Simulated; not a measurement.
# ScB2: straining the crystal, a shear that moves c along a

One table from this session's results is given with a row withheld; the runs are named, their logs left out.

Computed with an electronic-structure code (DFT r2SCAN, scalar-relativistic, plane waves, PAW, unless a step's input says otherwise).

2 further runs of the same task are left out: 2 set aside as unsound or not needed.

## The starting structure

Symmetry: P6/mmm, No. 191, hexagonal system. The conventional cell has a = 3.143 Å, b = 3.143 Å, c = 3.525 Å, α = 90.00°, β = 90.00°, γ = 120.00°. Sc (site symmetry 6/mmm) is surrounded by 12 B at 2.53 Å. Around B (site symmetry -6m2) lie 3 B at 1.81 Å and 6 Sc at 2.53 Å.

Coordinates:

```
CELL_PARAMETERS angstrom
3.14278 0.00000 0.00000
-1.57139 2.72173 0.00000
0.00000 0.00000 3.52455
ATOMIC_POSITIONS crystal
Sc 0.00000 0.00000 0.00000
B 0.33333 0.66667 0.50000
B 0.66667 0.33333 0.50000
```

This cell was relaxed beforehand with the same method: volume 10.05 Å³/atom, gap on the mesh none (metal).

The first run:

Contents of input.yaml:

```yaml
crystal:
  lattice:
    - [3.1427829877, 0.0, 0.0]
    - [-1.5713914939, 2.721729906, 0.0]
    - [0.0, 0.0, 3.5245542252]
  atoms:
    - { symbol: Sc, position: [0.0, 0.0, 0.0] }
    - { symbol: B, position: [0.3333333333, 0.6666666667, 0.5] }
    - { symbol: B, position: [0.6666666667, 0.3333333333, 0.5] }
basis:
  ecutwfc: 500
kpoints:
  mp_grid: { grid: [18, 18, 14] }
hamiltonian:
  xc: r2scan
scf:
  occupations: { method: gaussian, width: 0.1 }
output:
  forces: true
  stress: true
  eigenvalues: true
```

Started as:

```console
> dft run input.yaml --threads 1 --pin off --max-ram 2560MiB --backend cpu --events-out ev --progress --plain --runs-dir out
```

Steps of the session up to this table: The unstrained reference; Strain +1.5 %; At +3.0 %; At +4.5 %; Strain +6.0 %; The cell strained by +9.0 %.

One of the session's tables, all rows but one given; the rest of the session is left out.

It belongs to the step «Energy and stress against strain (a metal throughout)». Lengths are those of the vectors of the cell that was run; stresses in GPa:

```
strain (%)  ΔE (meV/atom)
      +0.0            0.0
      +1.5            1.3
      +3.0            5.4
      +4.5           12.1
      +6.0              ?
      +9.0           47.9
```

Q: Estimate the row for strain (%) = +6.0 from the others.

Worked estimate for «ΔE (meV/atom)». A straight line through the neighbours (4.5, 12.1) and (9.0, 47.9) gives 12.1 + (47.9 − 12.1) × (6.0 − 4.5) / (9.0 − 4.5) = 24.0; a parabola fitted to 3 rows on both sides gives 21.4.

**Answer.** ΔE (meV/atom): 21.4. In «ΔE (meV/atom)» the line misses by +2.6 and the parabola by 0.0.

ΔE is over the unstrained cell. Stress in GPa, positive in compression, on the Cartesian axes of the input. 

Limits of these values: Warnings in the runs' records: stress scf threshold loose.

Wall time of the runs with 3 atoms in the input: r2SCAN single point, 11 s on one thread of Arm Neoverse V2; r2SCAN cell relaxation, 47 s on one thread of Arm Neoverse V1; r2SCAN relaxation (5 runs), 1.8 to 2.7 min each on one thread of Arm Neoverse V2. This isn't a like-for-like benchmark. The hosts were shared, so the times are rough. The program was a development build.
